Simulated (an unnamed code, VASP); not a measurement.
# One calculation of TePt, two programs

Contents of INCAR:

```
SYSTEM = TePt
ALGO     = Normal         ! electronic algorithm
EDIFF    = 1E-7           ! SCF threshold, eV
ENCUT    = 520            ! plane-wave cutoff, eV
GGA      = PE             ! functional
ISIF     = 2              ! what is computed and relaxed
ISMEAR   = -1             ! smearing method
LASPH    = .True.         ! aspherical terms in the spheres
LCHARG   = .False.        ! write CHGCAR
LREAL    = .False.        ! projectors in reciprocal space
LWAVE    = .False.        ! write WAVECAR
NBANDS   = 24             ! bands
NELM     = 80             ! most SCF steps
PREC     = Accurate       ! precision mode
SIGMA    = 0.05           ! smearing width, eV
```

Contents of KPOINTS:

```
k-points
0
Gamma
  8 8 8
  0 0 0
```

Contents of POSCAR:

```
TePt
1.0
    1.9547849226      1.1285956013      6.5710084772
   -1.9547849226      1.1285956013      6.5710084772
    0.0000000000     -2.2571912026      6.5710084772
Pt Te
2 2
Direct
    0.1296666667      0.1296666667      0.1296666667
    0.8703333333      0.8703333333      0.8703333333
    0.4020000000      0.4020000000      0.4020000000
    0.5980000000      0.5980000000      0.5980000000
```

input.yaml

```yaml
crystal:
  lattice:
    - [1.9547849226, 1.1285956013, 6.5710084772]
    - [-1.9547849226, 1.1285956013, 6.5710084772]
    - [0.0, -2.2571912026, 6.5710084772]
  atoms:
    - { symbol: Pt, position: [0.1296666667, 0.1296666667, 0.1296666667] }
    - { symbol: Pt, position: [0.8703333333, 0.8703333333, 0.8703333333] }
    - { symbol: Te, position: [0.402, 0.402, 0.402] }
    - { symbol: Te, position: [0.598, 0.598, 0.598] }
hamiltonian:
  xc: pbe
  pseudopotentials: { kind: paw }
kpoints:
  mp_grid: { grid: [8, 8, 8] }
scf:
  occupations: { method: fermi_dirac, width: 0.05 }
output:
  forces: true
  stress: true
  eigenvalues: true
```

Change from the starting cell: volume scaled by 0.96.

Alike in both runs: task single point; functional PBE; k mesh 8 × 8 × 8; occupations fermi-dirac, width 0.05 eV; no spin polarisation.

|  | VASP | unnamed code |
| --- | --- | --- |
| version | VASP 6.6.1 | unnamed code |
| potentials or method | VASP PAW PBE potentials, release 64 (Pt, Te) | unnamed-code PAW |
| plane-wave cutoff (eV) | 520 | 420 |
| valence electrons in the cell | 32 | 68 |

VASP gave:

- gap on the k mesh at the Fermi level (eV): none
- pressure (GPa): 10.9
- largest component of the traceless stress (GPa): 1.93
- rms of the force components (eV/Å): 0.375

Which values does the unnamed code return?

gap on the k mesh at the Fermi level (eV): none; pressure (GPa): 11.3; largest component of the traceless stress (GPa): 2.00; rms of the force components (eV/Å): 0.386.

Atom by atom the forces differ by 0.011 eV/Å (rms over components). A gap of «none» marks a metal or a gap that the smearing closes. The functional is the same, so the differences come from potentials, cutoffs and numerics. The two sets of potentials don't hold the same shells in valence.

Spin-orbit coupling is left out, which matters for the levels of Pt, Te.

Cost of the runs:

- unnamed code: 14 s of wall time on 1 thread of an Intel Xeon at 2.3 GHz, started by `dft run input.yaml --threads 1 --pin off --max-ram 3584MiB --backend cpu --events-out ev --progress --plain --runs-dir out`.

Each time is that of a single run on a shared host, so it is rough. A run may also have computed things that aren't shown. The unnamed code was a development build. These times show the scale of the cost.
